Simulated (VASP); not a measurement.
Crystal: EuFe2As2.

```
Eu Fe As
1.0
    -1.95310    1.95310    6.06235
     1.95310   -1.95310    6.06235
     1.95310    1.95310   -6.06235
Eu Fe As
1 2 2
Direct
  0.00000 0.00000 0.00000
  0.25000 0.75000 0.50000
  0.75000 0.25000 0.50000
  0.36250 0.36250 0.00000
  0.63750 0.63750 0.00000
```

Base run:

| Property | Result |
| --- | --- |
| Program | VASP 6.6.1 |
| Functional | PBEsol |
| Potentials or basis | VASP PAW PBE potentials, release 64 (Eu, Fe, As) |
| Cutoff | 700 eV |
| k mesh | 12 × 12 × 12 |
| Occupations | fermi-dirac, width 0.05 eV |
| Spin | collinear spin, ferromagnetic start |
| Starting moments | [7.0, 2.5, 2.5, 0.0, 0.0] μB |
| Hubbard terms | Eu f U = 6.0 eV |

Its results: band gap on the k mesh none (metal or under the smearing width); pressure -8.9 GPa; net moment 8.37 μB per cell; site moments Eu +6.74; Fe +0.67; As -0.05 μB; largest force 1.182 eV/Å.

After a change of settings the same cell gave: band gap on the k mesh none (metal or under the smearing width); pressure -9.9 GPa; net moment 8.40 μB per cell; site moments Eu +6.74; Fe +0.66; As -0.07 μB; largest force 1.216 eV/Å. Which change was it?
A. potentials or basis from VASP PAW PBE potentials, release 64 (Eu, Fe, As) to VASP PAW PBE potentials, release 64 (Eu, Fe_sv, As_d); cutoff from 700 eV to 600 eV; valence electrons from 43 to 79
B. cutoff from 700 eV to 500 eV
C. cutoff from 700 eV to 520 eV; k mesh from 12 × 12 × 12 to 17 × 17 × 17

A.

Caveats: the PAW data sets were made with another functional, which shifts forces and pressure a little; spin-orbit coupling is left out, which moves the levels of the heavy elements; only a ferromagnetic start was run, and an antiferromagnetic order may lie lower in energy.

Time and hardware: 4 timed runs behind this (inputs of 5 atoms) needed 51 min to 1.7 h of wall time each, on one MPI rank of Intel Xeon 6975P-C (Granite Rapids). Launch command: `mpirun -np 1 vasp_std > vasp.out`. The hosts were shared with other jobs.
